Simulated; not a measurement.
# NaScSe2: what symmetry allows forces and stress to be

```yaml
crystal:
  lattice:
    - [1.87511, 1.08260, 7.01939]
    - [-1.87511, 1.08260, 7.01939]
    - [0.00000, -2.16519, 7.01939]
  atoms:
    - { symbol: Na, position: [0.99824, 0.99824, 0.99824] }
    - { symbol: Sc, position: [0.50031, 0.50031, 0.50031] }
    - { symbol: Se, position: [0.24175, 0.24175, 0.24175] }
    - { symbol: Se, position: [0.75970, 0.75970, 0.75970] }
```

Theory: DFT PBEsol, scalar-relativistic, plane waves, PAW.

Settings: cutoff 420 eV, Γ-centred mesh 9×9×9 on the computed 4-atom cell, Gaussian smearing of 0.02 eV; no spin polarisation.

This distorted cell has space group R3m, with 6 operations.

Q: Without a calculation: in which directions can each atom feel a force?

A: A force must be left unchanged by every operation that keeps its atom in place, so it lies in the space that those operations leave fixed. Atoms that the group maps onto each other feel forces of one size.
| atom | site symmetry | operations at the site | equivalent to atom | allowed force (Cartesian) |
| --- | --- | --- | --- | --- |
| Na1 | 3m | 6 | 1 | along (0.00, 0.00, 1.00) |
| Sc2 | 3m | 6 | 2 | along (0.00, 0.00, 1.00) |
| Se3 | 3m | 6 | 3 | along (0.00, 0.00, 1.00) |
| Se4 | 3m | 6 | 4 | along (0.00, 0.00, 1.00) |

That leaves 4 independent force components of 12, tied by 1 condition that the forces sum to zero, so 3 remain. A relaxation in this cell that keeps the symmetry moves the atoms in these directions alone.

Q: And the stress tensor?

A: It must be invariant under the point group, which leaves 2 independent components: yz, xz, xy vanish; xx = yy.

Q: Do the computed values obey this?

A: Yes. Forces (eV/Å):
```
Na1  0.000  0.000  0.140
Sc2  0.000  0.000  0.018
Se3  0.000  0.000 -0.220
Se4  0.000  0.000  0.062
```

Stress (GPa, compression positive, xx yy zz yz xz xy): 4.01 4.01 -0.20 0.00 0.00 0.00. The program imposes the same operations on density, forces and stress, so this confirms the analysis and is no independent test of the calculation.

Time and hardware: the PBEsol single point behind this (4 atoms in its input) took 24 s (wall time) on one thread (processor not recorded). Launch command: `dft run input.yaml --threads 1 --pin off --max-ram 1331MiB --backend cpu --events-out ev --progress --plain --runs-dir out`. The program was a development build.
